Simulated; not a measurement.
A surface is cut from this relaxed crystal of Na4I2O:

```xyz
7
Lattice="-2.3143 2.3143 7.9347 2.3143 -2.3143 7.9347 2.3143 2.3143 -7.9347" Properties=species:S:1:pos:R:3 pbc="T T T"
Na    0.0000    2.3143    0.0000
Na    2.3143    0.0000    0.0000
Na    0.0000    0.0000    2.2646
Na    0.0000    0.0000   13.6047
I     0.0000    0.0000    5.5057
I     0.0000    0.0000   10.3637
O     0.0000    0.0000    0.0000
```

Miller indices refer to the conventional cell of I4/mmm (No. 139), a = 4.629 Å, b = 4.629 Å, c = 15.869 Å, α = 90.00°, β = 90.00°, γ = 90.00°. The bulk's gap is 2.32 eV.

The (001) slab of 4 planes, 7.9 Å thick with 15 Å of vacuum as cut; outer planes Na2O (top) and Na2O (bottom).

Computed with DFT PBEsol, scalar-relativistic, plane waves, PAW. Settings: cutoff 420 eV, Γ-centred mesh 6×6×1 on the computed 10-atom cell, Gaussian smearing of 0.05 eV; no spin polarisation. The cell repeats along c with a dipole correction in the vacuum.

The slab isn't stoichiometric (Na3IO), so its surface energy depends on the chemical potentials and isn't given.

With the atoms at the bulk's places:

- Gap of the slab on the mesh: 1.85 eV

Problem. What changes when all atoms relax within this surface cell and its symmetry?

Solution. The energy falls by 0.010 J/m² a face, and the largest move is 0.06 Å.

For the relaxed slab, the gap of the slab on the mesh is 1.82 eV.

```
plane (bottom to top) atoms spacing to next, bulk (Å) relaxed (Å) change (%) rumpling (Å)
                    1   Na2O                      2.347        2.344        -0.1         0.080
                    2    NaI                      3.241        3.238        -0.1         0.094
                    3    NaI                      2.347        2.344        -0.1         0.094
                    4   Na2O                                                             0.080
```

Spin-orbit coupling is left out, which matters for the bands of heavy elements.

Run times: 7 of the runs behind this needed 2.2 s to 2.3 min of wall time each (median 43 s), on 1 to 4 threads (processor not recorded). Of these: PBEsol single point (2 runs, 7 to 10 atoms), 43 to 51 s each on one thread; PBEsol cell relaxation (7 atoms), 2.1 min on one thread; PBEsol relaxation (10 atoms), 2.3 min on one thread. Each time covers all that its run computed. The program was a development build.
